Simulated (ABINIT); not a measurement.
# ScS (Fm-3m) in ABINIT: a series of runs, part 2 of 2

ABINIT 10.8.3 (patched build). Earlier steps stand in the parts before.

## 3. Band structure, r2SCAN

File run.abi:

```
ndtset 2

pp_dirpath "./"
pseudos "Sc_ONCV_PBE-1.2.upf, S_ONCV_PBE-1.2.upf"

acell 3*1.0
rprim
     0.0000000000     4.8811625799     4.8811625799
     4.8811625799     0.0000000000     4.8811625799
     4.8811625799     4.8811625799     0.0000000000
ntypat 2
znucl 21 16
natom 2
typat 1 2
xcart
     4.8811625799     4.8811625799     4.8811625799
     0.0000000000     0.0000000000     0.0000000000

ecut 979.609905 eV

ixc -497498
usekden 1

occopt 3
tsmear 0.00183747

nstep 100

iomode 3
prtwf 0
prteig 0
prtebands 0
enunit 1
prtden1 1
prtkden1 1

kptopt1 1
ngkpt1 9 9 9
nshiftk1 1
shiftk1 0.0 0.0 0.0
nband1 13
tolvrs1 1.0e-9

iscf2 -2
getden2 1
getkden2 1
nband2 19
nbdbuf2 4
tolwfr2 1.0e-11
kptopt2 -9
ndivsm2 8
prteig2 1
prtvol2 -3
kptbounds2
     0.0000000000     0.0000000000     0.0000000000
     0.5000000000     0.0000000000     0.5000000000
     0.5000000000     0.2500000000     0.7500000000
     0.3750000000     0.3750000000     0.7500000000
     0.0000000000     0.0000000000     0.0000000000
     0.5000000000     0.5000000000     0.5000000000
     0.6250000000     0.2500000000     0.6250000000
     0.5000000000     0.2500000000     0.7500000000
     0.5000000000     0.5000000000     0.5000000000
     0.3750000000     0.3750000000     0.7500000000
```

Potentials or basis: SG15 NC PBE v1.2.

The run is started by

```sh
mpirun --bind-to none -np 4 abinit run.abi > log 2>&1
```

The run converged. Its results:

* Free energy: -1533.2349 eV
* Pressure: 2.7 GPa
* Band gap on the k mesh: none (metal or under the smearing width)
* Valence electrons inside the program's atomic spheres: Sc 8.47; S 4.05

Levels at the corners of the path, in eV from the Fermi level:
```csv
point,band 4,band 5,band 6,band 7,band 8,band 9,band 10,band 11,band 12,band 13
Γ,-30.48,-16.72,-3.51,-3.51,-3.51,-0.32,-0.32,-0.32,0.24,0.24
X,-30.54,-15.55,-7.02,-4.80,-4.80,-2.29,1.16,2.45,2.45,2.92
W,-30.55,-15.34,-6.36,-6.36,-5.98,0.83,0.83,2.10,2.45,2.53
K,-30.53,-15.37,-6.70,-6.46,-5.23,-0.51,2.10,2.27,2.57,2.61
Γ,-30.48,-16.72,-3.51,-3.51,-3.51,-0.32,-0.32,-0.32,0.24,0.24
L,-30.50,-15.27,-8.14,-5.54,-5.54,1.89,1.89,2.15,2.47,4.85
U,-30.53,-15.37,-6.70,-6.46,-5.23,-0.51,2.10,2.27,2.57,2.61
W,-30.55,-15.34,-6.36,-6.36,-5.98,0.83,0.83,2.10,2.45,2.53
L,-30.50,-15.27,-8.14,-5.54,-5.54,1.89,1.89,2.15,2.47,4.85
K,-30.53,-15.37,-6.70,-6.46,-5.23,-0.51,2.10,2.27,2.57,2.61
```

Caveat: the potentials were made for another functional, which shifts forces and pressure.

## 4. Band structure, r2SCAN

run.abi, as its differences from that of step 3:

```diff
@@ -3,3 +3,3 @@
 pp_dirpath "./"
-pseudos "Sc_ONCV_PBE-1.2.upf, S_ONCV_PBE-1.2.upf"
+pseudos "Sc.upf, S.upf"
 
@@ -18,3 +18,3 @@
 
-ecut 979.609905 eV
+ecut 1278.935154 eV
 
@@ -22,2 +22,4 @@
 usekden 1
+nc_xccc_gspace 1
+boxcutmin 3.0
```

Potentials or basis: PseudoDojo NC SR PBE v0.4.1 standard.

The run is started by

```sh
mpirun --bind-to none -np 4 abinit run.abi > log 2>&1
```

run.abo:

```text
.Version 10.8.3 of ABINIT
 DATASET    1 : space group Fm -3 m (#225); Bravais cF (face-center cubic)
================================================================================
 Values of the parameters that define the memory need for DATASET  1.
     intxc =       0    ionmov =       0      iscf =       7    lmnmax =       6
     lnmax =       6     mgfft =      64  mpssoang =       3    mqgrid =    3001
     natom =       2  nloc_mem =       1    nspden =       1   nspinor =       1
    nsppol =       1      nsym =      48    n1xccc =    2501    ntypat =       2
    occopt =       3   xclevel =       2
       mpw =        3601          nfft =      262144          nkpt =          35
================================================================================
================================================================================

 DATASET    2 : space group Fm -3 m (#225); Bravais cF (face-center cubic)
================================================================================
[... 2004 lines left out ...]
   9.65327   12.29039   12.46391   12.74014   12.77403   15.39686   18.14662   18.20842
  21.34174   21.50708   23.61495

== END DATASET(S) ==============================================================
================================================================================

 -outvars: echo values of variables after computation  --------
            acell      1.0000000000E+00  1.0000000000E+00  1.0000000000E+00 Bohr
           etotal1    -6.0005164799E+01
            fcart1    -0.0000000000E+00 -0.0000000000E+00 -0.0000000000E+00
                      -0.0000000000E+00 -0.0000000000E+00 -0.0000000000E+00
            rprim      0.0000000000E+00  4.8811625799E+00  4.8811625799E+00
                       4.8811625799E+00  0.0000000000E+00  4.8811625799E+00
                       4.8811625799E+00  4.8811625799E+00  0.0000000000E+00
           strten1    -8.0845540835E-05 -8.0845540835E-05 -8.0845540835E-05
                       0.0000000000E+00  0.0000000000E+00  0.0000000000E+00
           xangst      2.5829999982E+00  2.5829999982E+00  2.5829999982E+00
                       0.0000000000E+00  0.0000000000E+00  0.0000000000E+00
             xred      5.0000000000E-01  5.0000000000E-01  5.0000000000E-01
                       0.0000000000E+00  0.0000000000E+00  0.0000000000E+00
 Calculation completed.
```

What came out:

```yaml
Free_energy: -1632.8237 eV
Pressure: 2.4 GPa
Band_gap_on_the_k_mesh: none (metal or under the smearing width)
Valence_electrons_inside_the_program's_atomic_spheres: Sc 8.48; S 4.06
```

Levels at the corners of the path, in eV from the Fermi level:
```tsv
point	band 5	band 6	band 7	band 8	band 9	band 10	band 11	band 12
Γ	-16.72	-3.53	-3.53	-3.53	-0.32	-0.32	-0.32	0.25
X	-15.54	-7.04	-4.82	-4.82	-2.30	1.17	2.48	2.48
W	-15.34	-6.38	-6.38	-5.99	0.84	0.84	2.08	2.49
K	-15.37	-6.73	-6.47	-5.25	-0.51	2.13	2.30	2.57
Γ	-16.72	-3.53	-3.53	-3.53	-0.32	-0.32	-0.32	0.25
L	-15.27	-8.15	-5.55	-5.55	1.92	1.92	2.18	2.39
U	-15.37	-6.73	-6.47	-5.25	-0.51	2.13	2.30	2.57
W	-15.34	-6.38	-6.38	-5.99	0.84	0.84	2.08	2.49
L	-15.27	-8.15	-5.55	-5.55	1.92	1.92	2.18	2.39
K	-15.37	-6.73	-6.47	-5.25	-0.51	2.13	2.30	2.57
```

Caveat: a meta-GGA on potentials with a model core is unreliable; the potentials were made for another functional, which shifts forces and pressure.

## 5. Summary

```tsv
potentials or basis	cutoff (eV)	gap on the mesh (eV)	pressure (GPa)
unnamed-code NC r2SCAN	1524	none	2.7
SG15 NC PBE v1.2	980	none	2.7
PseudoDojo NC SR PBE v0.4.1 standard	1279	none	2.4
```

Alike in all rows: task band structure; level r2SCAN; no spin polarisation; cell as given; k mesh 9 × 9 × 9; smearing fermi-dirac 0.05 eV.

Caveats: the potentials were made for another functional, which shifts forces and pressure (some runs); a meta-GGA on potentials with a model core is unreliable (some runs).

Absolute energies hang on the potentials; compare differences alone.
